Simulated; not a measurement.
**TiCdO3: field gradients at two levels of theory**

Cell: a computed structure from the Materials Project (it need not be an observed phase), atoms as given.

```cif
data_TiCdO3
_symmetry_space_group_name_H-M 'Pnma'
_symmetry_Int_Tables_number 62
_cell_length_a 5.4866
_cell_length_b 7.7181
_cell_length_c 5.3697
_cell_angle_alpha 90.000
_cell_angle_beta 90.000
_cell_angle_gamma 90.000
loop_
_atom_site_label
_atom_site_type_symbol
_atom_site_symmetry_multiplicity
_atom_site_Wyckoff_symbol
_atom_site_fract_x
_atom_site_fract_y
_atom_site_fract_z
Ti Ti 4 b 0.5000 0.5000 0.0000
Cd Cd 4 c 0.9610 0.7500 0.0086
O9 O 8 d 0.2962 0.4533 0.7011
O17 O 4 c 0.4720 0.2500 0.0894
```

One atom of each set is listed.

First run. Computed with an electronic-structure code: DFT, PBE, plane waves and PAW, scalar-relativistic, 420 eV cutoff, Γ-centred 5×3×5 k-points, Fermi–Dirac smearing 0.02 eV.

| site | V_zz (10²¹ V/m²) | η |
| --- | --- | --- |
| Ti | 0.71 | 0.46 |
| Cd | -4.94 | 0.40 |
| O9 | -0.94 | 0.63 |
| O17 | -1.54 | 0.70 |

Second run. The same atoms and settings, except that the functional is r2SCAN and the cutoff is 500 eV.

**Question.** What does the second run give?

**Answer.** 

```
site   V_zz     η  change of V_zz
  Ti   0.68  0.46           -0.03
  Cd  -5.45  0.39           -0.51
  O9  -1.10  0.49           -0.16
 O17  -1.65  0.22           -0.11
```

The largest change of V_zz is on Cd, from -4.94 to -5.45. In per cent, |V_zz| changes by -4 on Ti, +10 on Cd, +7 to +17 on O (all sites that start above 0.5). Where |V_zz| stays above 0.1, η moves most on O17, from 0.70 to 0.22.

Without spin–orbit coupling (the program notes it for Cd) the gradients can shift by some per cent, and by up to a factor of two, as the program warns.
For the second run: At this cell the r2SCAN pressure is -7 GPa, so with r2SCAN the cell would shrink if it were relaxed. The entry's cell may itself be off.

Cost: of two timed runs behind this (inputs of 20 atoms), the shorter took 45 s of wall time and the longer 1.7 min, on one thread of Arm Neoverse V1. Launch command: `dft run input.yaml --threads 1 --pin off --max-ram 2560MiB --backend cpu --events-out ev --progress --plain --runs-dir out`. The hosts were shared, and the program was a development build.
